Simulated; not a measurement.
Relaxed structure of CH3NH2 on the (001) surface of ZrS$_{2}$, one molecule per 45.8 Å² (the molecule's atoms stand last):

```
CELL_PARAMETERS angstrom
7.27004 0.00000 0.00000
-3.63502 6.29604 0.00000
0.00000 0.00000 23.20281
ATOMIC_POSITIONS crystal
S 0.33333 0.16667 0.34479
S 0.33333 0.66667 0.34479
S 0.83333 0.16667 0.34479
S 0.83333 0.66667 0.34479
Zr 0.99966 0.00045 0.40809
Zr 0.99911 0.50039 0.40762
Zr 0.49951 0.00089 0.40772
Zr 0.49915 0.50014 0.40787
S 0.16677 0.33431 0.47102
S 0.16646 0.83353 0.47119
S 0.66649 0.33331 0.47107
S 0.66610 0.83340 0.47106
C 0.47882 0.53516 0.60655
N 0.34441 0.62850 0.59704
H 0.40568 0.40969 0.63924
H 0.63364 0.65730 0.62317
H 0.50855 0.46490 0.56778
H 0.19849 0.51909 0.58177
H 0.41016 0.74948 0.56778
```

These are results of DFT PBE+D3(BJ), scalar-relativistic, plane waves, PAW, not measurements. Cutoff 420 eV; k points 3×3×1 on the computed 19-atom cell (Γ-centred); Gaussian smearing, width 0.05 eV; no spin polarisation. A dipole correction removes the field between periodic images along c.

The slab and the molecular layer are also computed alone at these places.

Question: How does the adsorption energy per molecule split into interaction and deformation?

Answer: E_ads = -0.294 eV: interaction of the rigid parts -0.303 eV, deformation of the slab +0.004 eV, deformation of the molecule with its lateral interactions +0.004 eV.

Question: How much charge moves across the plane at z = 12.05 Å, midway between slab and molecule?

Answer: About 0.05 electrons a cell move down to the slab; half the integral of |Δρ| is 0.11 e.

Question: How does the density difference (whole less rigid parts, positive where electrons gather), summed over the plane, run along c?

Answer:
```json
{"z (Å)": "6.09", "Δρ (e/Å)": "0.000"}
{"z (Å)": "6.24", "Δρ (e/Å)": "0.000"}
{"z (Å)": "6.38", "Δρ (e/Å)": "0.000"}
{"z (Å)": "6.53", "Δρ (e/Å)": "0.000"}
{"z (Å)": "6.67", "Δρ (e/Å)": "0.000"}
{"z (Å)": "6.96", "Δρ (e/Å)": "-0.001"}
{"z (Å)": "7.11", "Δρ (e/Å)": "-0.001"}
{"z (Å)": "7.25", "Δρ (e/Å)": "-0.001"}
{"z (Å)": "7.40", "Δρ (e/Å)": "-0.001"}
{"z (Å)": "7.54", "Δρ (e/Å)": "-0.001"}
{"z (Å)": "7.69", "Δρ (e/Å)": "-0.001"}
{"z (Å)": "7.83", "Δρ (e/Å)": "-0.001"}
{"z (Å)": "7.98", "Δρ (e/Å)": "0.000"}
{"z (Å)": "8.27", "Δρ (e/Å)": "0.003"}
{"z (Å)": "8.41", "Δρ (e/Å)": "0.005"}
{"z (Å)": "8.56", "Δρ (e/Å)": "0.006"}
{"z (Å)": "8.70", "Δρ (e/Å)": "0.006"}
{"z (Å)": "8.85", "Δρ (e/Å)": "0.005"}
{"z (Å)": "8.99", "Δρ (e/Å)": "0.003"}
{"z (Å)": "9.14", "Δρ (e/Å)": "0.003"}
{"z (Å)": "9.28", "Δρ (e/Å)": "0.005"}
{"z (Å)": "9.43", "Δρ (e/Å)": "0.006"}
{"z (Å)": "9.72", "Δρ (e/Å)": "-0.002"}
{"z (Å)": "9.86", "Δρ (e/Å)": "-0.005"}
{"z (Å)": "10.01", "Δρ (e/Å)": "-0.005"}
{"z (Å)": "10.15", "Δρ (e/Å)": "-0.002"}
{"z (Å)": "10.30", "Δρ (e/Å)": "0.001"}
{"z (Å)": "10.44", "Δρ (e/Å)": "0.005"}
{"z (Å)": "10.59", "Δρ (e/Å)": "0.008"}
{"z (Å)": "10.73", "Δρ (e/Å)": "0.009"}
{"z (Å)": "10.88", "Δρ (e/Å)": "0.010"}
{"z (Å)": "11.17", "Δρ (e/Å)": "0.016"}
{"z (Å)": "11.31", "Δρ (e/Å)": "0.024"}
{"z (Å)": "11.46", "Δρ (e/Å)": "0.034"}
{"z (Å)": "11.60", "Δρ (e/Å)": "0.043"}
{"z (Å)": "11.75", "Δρ (e/Å)": "0.049"}
{"z (Å)": "11.89", "Δρ (e/Å)": "0.050"}
{"z (Å)": "12.04", "Δρ (e/Å)": "0.047"}
{"z (Å)": "12.18", "Δρ (e/Å)": "0.039"}
{"z (Å)": "12.47", "Δρ (e/Å)": "0.015"}
{"z (Å)": "12.62", "Δρ (e/Å)": "-0.001"}
{"z (Å)": "12.76", "Δρ (e/Å)": "-0.017"}
{"z (Å)": "12.91", "Δρ (e/Å)": "-0.033"}
{"z (Å)": "13.05", "Δρ (e/Å)": "-0.045"}
{"z (Å)": "13.20", "Δρ (e/Å)": "-0.049"}
{"z (Å)": "13.34", "Δρ (e/Å)": "-0.041"}
{"z (Å)": "13.49", "Δρ (e/Å)": "-0.025"}
{"z (Å)": "13.63", "Δρ (e/Å)": "-0.003"}
{"z (Å)": "13.92", "Δρ (e/Å)": "-0.002"}
{"z (Å)": "14.07", "Δρ (e/Å)": "-0.028"}
{"z (Å)": "14.21", "Δρ (e/Å)": "-0.039"}
{"z (Å)": "14.36", "Δρ (e/Å)": "-0.036"}
{"z (Å)": "14.50", "Δρ (e/Å)": "-0.029"}
{"z (Å)": "14.65", "Δρ (e/Å)": "-0.023"}
{"z (Å)": "14.79", "Δρ (e/Å)": "-0.017"}
{"z (Å)": "14.94", "Δρ (e/Å)": "-0.012"}
{"z (Å)": "15.08", "Δρ (e/Å)": "-0.009"}
{"z (Å)": "15.37", "Δρ (e/Å)": "-0.004"}
{"z (Å)": "15.52", "Δρ (e/Å)": "-0.003"}
{"z (Å)": "15.66", "Δρ (e/Å)": "-0.002"}
{"z (Å)": "15.81", "Δρ (e/Å)": "-0.001"}
{"z (Å)": "15.95", "Δρ (e/Å)": "-0.001"}
{"z (Å)": "16.10", "Δρ (e/Å)": "-0.001"}
{"z (Å)": "16.24", "Δρ (e/Å)": "-0.001"}
{"z (Å)": "16.39", "Δρ (e/Å)": "0.000"}
{"z (Å)": "16.68", "Δρ (e/Å)": "0.000"}
{"z (Å)": "16.82", "Δρ (e/Å)": "0.000"}
{"z (Å)": "16.97", "Δρ (e/Å)": "0.000"}
{"z (Å)": "17.11", "Δρ (e/Å)": "0.000"}
{"z (Å)": "17.26", "Δρ (e/Å)": "0.000"}
```

Wall time of the runs, where recorded: PBE+D3(BJ) single point (3 runs, 7 to 19 atoms), 6.1 to 31 s each on 2 threads; PBE+D3(BJ) cell relaxation (3 atoms), 31 s on one thread; PBE+D3(BJ) relaxation (5 runs, 7 to 19 atoms), 21 s to 7.5 min each on 2 to 4 threads. They ran on various Arm Neoverse and Intel Xeon processors. Launch command of the longest: `dft run input.yaml --threads 2 --pin off --max-ram 6144MiB --backend cpu --events-out ev --progress --plain --runs-dir out`. The times give a sense of scale, and aren't a controlled comparison. The hosts were shared, so the times are rough. The program was a development build.
